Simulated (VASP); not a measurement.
Crystal: In2Au.

```
CELL_PARAMETERS angstrom
0.00000 3.25100 3.25100
3.25100 0.00000 3.25100
3.25100 3.25100 0.00000
ATOMIC_POSITIONS crystal
Au 0.00000 0.00000 0.00000
In 0.75000 0.75000 0.75000
In 0.25000 0.25000 0.25000
```

- Program: VASP 6.6.1
- Task: relaxation of cell and atoms
- Functional: vdW-DF2
- Potentials or basis: VASP PAW PBE potentials, release 64 (Au, In_d)
- Cutoff: 600 eV
- k mesh: 7 × 7 × 7
- Occupations: fermi-dirac, width 0.05 eV
- Spin: no spin polarisation

At the start: pressure 16.0 GPa; volume 22.91 Å³/atom.

Problem. Where does the relaxation end?

Solution. Over 4 steps the energy falls by 247.9 meV/atom and the volume is 29.54 Å³/atom (+28.9 %); space group Fm-3m (No. 225, to 0.05 Å).

Step by step:
| step | energy change (eV) | largest force (eV/Å) | pressure (GPa) | volume (Å³) |
| --- | --- | --- | --- | --- |
| 1 | 0.0000 | 0.0000 | 15.99 | 68.72 |
| 2 | -0.7169 | 0.0000 | -1.34 | 94.06 |
| 3 | -0.7434 | 0.0000 | 0.16 | 88.02 |
| 4 | -0.7436 | 0.0000 | -0.04 | 88.61 |

Final structure:
```cif
data_structure
_symmetry_space_group_name_H-M 'P 1'
_symmetry_Int_Tables_number 1
_cell_length_a 5.0041
_cell_length_b 5.0041
_cell_length_c 5.0041
_cell_angle_alpha 60.000
_cell_angle_beta 60.000
_cell_angle_gamma 60.000
_cell_volume 88.61
loop_
_atom_site_label
_atom_site_type_symbol
_atom_site_fract_x
_atom_site_fract_y
_atom_site_fract_z
_atom_site_occupancy
Au1 Au 0.00000 0.00000 0.00000 1
In1 In 0.75000 0.75000 0.75000 1
In2 In 0.25000 0.25000 0.25000 1
```

Caveat: the volume moved by over 15 % at a fixed basis, so the end points are rough; the PAW data sets were made with another functional, which shifts forces and pressure a little; the volume moved by +29 % from the deposited cell, more than functionals usually miss.

The vdW-DF2 cell relaxation behind this (3 atoms in its input) took 6.8 min (wall time) on one MPI rank of Intel Xeon 6975P-C (Granite Rapids). Launch command: `mpirun -np 1 vasp_std > vasp.out`. The host was shared, so the time is rough.
